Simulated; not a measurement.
Cu3N:

```
Cu N
1.0
     3.80700    0.00000    0.00000
     0.00000    3.80700    0.00000
     0.00000    0.00000    3.80700
Cu N
3 1
Direct
  0.00000 0.00000 0.50000
  0.00000 0.50000 0.00000
  0.50000 0.00000 0.00000
  0.00000 0.00000 0.00000
```

Base run:

* Program: an electronic-structure code
* Functional: r2SCAN0
* Potentials or basis: built-in PAW
* Cutoff: 500 eV (not typed: the program's choice for these potentials)
* k mesh: 4 × 4 × 4
* Occupations: fermi-dirac, width 0.05 eV
* Spin: no spin polarisation

Its results: band gap on the k mesh 1.75 eV, indirect (least direct gap 2.52 eV); pressure -0.6 GPa.

Problem. After a change of settings the same cell gave: band gap on the k mesh 0.79 eV, indirect (least direct gap 1.49 eV); pressure 1.7 GPa. Which change was it?
A. functional from r2SCAN0 to r2SCAN50
B. functional from r2SCAN0 to B3LYP; cutoff from 500 eV (not typed: the program's choice for these potentials) to 420 eV (not typed: the program's choice for these potentials)
C. functional from r2SCAN0 to PBE0; cutoff from 500 eV (not typed: the program's choice for these potentials) to 420 eV (not typed: the program's choice for these potentials)
D. functional from r2SCAN0 to HSE03; cutoff from 500 eV (not typed: the program's choice for these potentials) to 420 eV (not typed: the program's choice for these potentials)

Solution. D.

Caveats: the PAW data sets come from PBE, with cores solved anew for the run's functional, which leaves a small shift of forces and pressure; the thresholds are loose for stress.

Runs at the PBE level aren't shown here.

Run times: 9 timed runs behind this (inputs of 4 atoms) took 7.2 s to 7.6 min of wall time each (median 5.5 min), on 2 threads of Intel Xeon at 2.5 GHz (Skylake/Cascade Lake). Among them: PBE0 band structure, 5.5 min; HSE03 band structure, 6 min; B3LYP band structure, 6.4 min; r2SCAN0 band structure, 7.3 min; r2SCAN50 band structure, 7.6 min. Each time covers all that its run computed. The hosts were shared, so the times are rough. The program was a development build.
